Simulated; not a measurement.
# TiH2: a tetragonal deformation path

An exercise on one series of results from a longer session: the logs are not shown, and one member is left open.

Method: DFT r2SCAN, scalar-relativistic, plane waves, PAW.

## The structure to begin with

Symmetry: I4/mmm, No. 139, tetragonal system. Conventional cell: a = 3.193 Å, b = 3.193 Å, c = 4.267 Å, α = 90.00°, β = 90.00°, γ = 90.00°. Around Ti (site symmetry 4/mmm) lie 8 H at 1.92 Å. H (site symmetry -4m2) has 4 Ti at 1.92 Å in its first shell of neighbours.

Structure file:

```xyz
3
Lattice="-1.5965 1.5965 2.1335 1.5965 -1.5965 2.1335 1.5965 1.5965 -2.1335" Properties=species:S:1:pos:R:3 pbc="T T T"
Ti    0.0000    0.0000    0.0000
H     0.0000    1.5965    1.0668
H     1.5965    0.0000    1.0668
```

No relaxation comes first: the listed cell is the starting point.

The first run:

input.yaml reads:

```yaml
crystal:
  lattice:
    - [-1.5965, 1.5965, 2.1335]
    - [1.5965, -1.5965, 2.1335]
    - [1.5965, 1.5965, -2.1335]
  atoms:
    - { symbol: Ti, position: [0.0, 0.0, 0.0] }
    - { symbol: H, position: [0.75, 0.25, 0.5] }
    - { symbol: H, position: [0.25, 0.75, 0.5] }
basis:
  ecutwfc: 500
kpoints:
  mp_grid: { grid: [24, 24, 24] }
hamiltonian:
  xc: r2scan
scf:
  occupations: { method: gaussian, width: 0.15 }
output:
  forces: true
  stress: true
  eigenvalues: true
```

The run is started by

```console
$ dft run input.yaml --threads 1 --pin off --max-ram 2560MiB --backend cpu --events-out ev --progress --plain --runs-dir out
```

Steps of the session up to this table: The reference: the undisturbed cell on the scan's mesh; At ρ = 0.850; At ρ = 1.200; ρ = 0.920; At ρ = 1.100; Point ρ = 0.960; Point ρ = 1.050; At ρ = 0.800; ρ = 1.300.

One of the session's tables, all rows but one given; the rest of the session is left out.

```
    ρ  ΔE (meV/atom)  pressure (GPa)
0.800           75.6            -5.9
0.850           35.2            -4.9
0.920            6.4            -3.7
0.960            0.6            -3.2
1.000            0.0            -2.8
1.050            1.4            -2.5
1.100              ?               ?
1.200            5.1            -3.3
1.300           34.1            -3.9
```

**Question.** Estimate the row for ρ = 1.100.

Worked estimate for «ΔE (meV/atom)». A straight line through the neighbours (1.050, 1.4) and (1.200, 5.1) gives 1.4 + (5.1 − 1.4) × (1.100 − 1.050) / (1.200 − 1.050) = 2.6; a parabola fitted to 4 rows on both sides gives -2.9.

**Answer.** ΔE (meV/atom): 0.6; pressure (GPa): -2.6. In «ΔE (meV/atom)» the line misses by +2.0 and the parabola by -3.5. Between these rows the values bend or scatter more than so simple an estimate can follow.

Time and hardware: 9 of the runs behind this (r2SCAN single point; inputs of 3 atoms) took 29 to 38 s of wall time each (median 29 s), on one thread of Arm Neoverse V1. The hosts were shared, so the times are rough. The program was a development build.
